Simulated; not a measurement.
Crystal: Sn3P4.

```
Sn P
1.0
     3.51824   -2.55825    0.00000
     3.51824    2.55825    0.00000
    -2.76599    0.00000   10.52249
Sn P
3 4
Direct
  0.80083 0.78725 0.37195
  0.21275 0.19917 0.62805
  0.04830 0.95170 0.00000
  0.47755 0.96249 0.85444
  0.60562 0.59805 0.68910
  0.40195 0.39438 0.31090
  0.03751 0.52245 0.14556
```

The cell comes from a database or a generator and needn't be the stable form of this composition.

```yaml
Program: an electronic-structure code
Task: single point
Functional: PBE
Potentials_or_basis: built-in PAW
Cutoff: "420 eV (not typed: the program's choice for these potentials)"
k_mesh: 7 × 7 × 3
Occupations: fermi-dirac, width 0.05 eV
Spin: no spin polarisation
```

On this cell: pressure 0.1 GPa; largest force 0.134 eV/Å; band gap on the k mesh none (metal or under the smearing width).

The same run follows on a disturbed copy (atoms moved at random, drawn with an rms of 0.05 Å):

```
Sn P
1.0
     3.51824   -2.55825    0.00000
     3.51824    2.55825    0.00000
    -2.76599    0.00000   10.52249
Sn P
3 4
Cartesian
  4.5297 -0.0425 3.9429
  -0.2739 -0.0473 6.5741
  3.5023 2.2231 0.0162
  2.6893 1.2166 9.0032
  2.3306 -0.0041 7.2692
  1.9301 0.0063 3.2222
  1.5576 1.2462 1.5218
```

Question: What does the disturbed cell give?

Answer: The energy (extrapolated to zero smearing) moves by +4.4 meV/atom; pressure 0.3 GPa; largest force 0.611 eV/Å; band gap on the k mesh none (metal or under the smearing width).

Forces in eV/Å, atoms in the order of the input:
```
Sn  -0.061  0.105 -0.122
Sn   0.057  0.070  0.145
Sn   0.089  0.230 -0.126
P    0.365  0.102  0.207
P   -0.034 -0.256 -0.319
P    0.048 -0.339  0.506
P   -0.465  0.088 -0.290
```

Stress tensor (GPa, compression positive):
```
 0.42  0.07 -0.11
 0.07 -0.26 -0.12
-0.11 -0.12  0.73
```

Of two timed runs behind this (PBE single point; inputs of 7 atoms), the shorter needed 7.9 s of wall time and the longer 13 s, on 4 threads of Arm Neoverse V1. Launch command: `dft run input.yaml --threads 4 --pin off --max-ram 10240MiB --backend cpu --events-out ev --progress --plain --runs-dir out`. The hosts were shared, and the program was a development build.
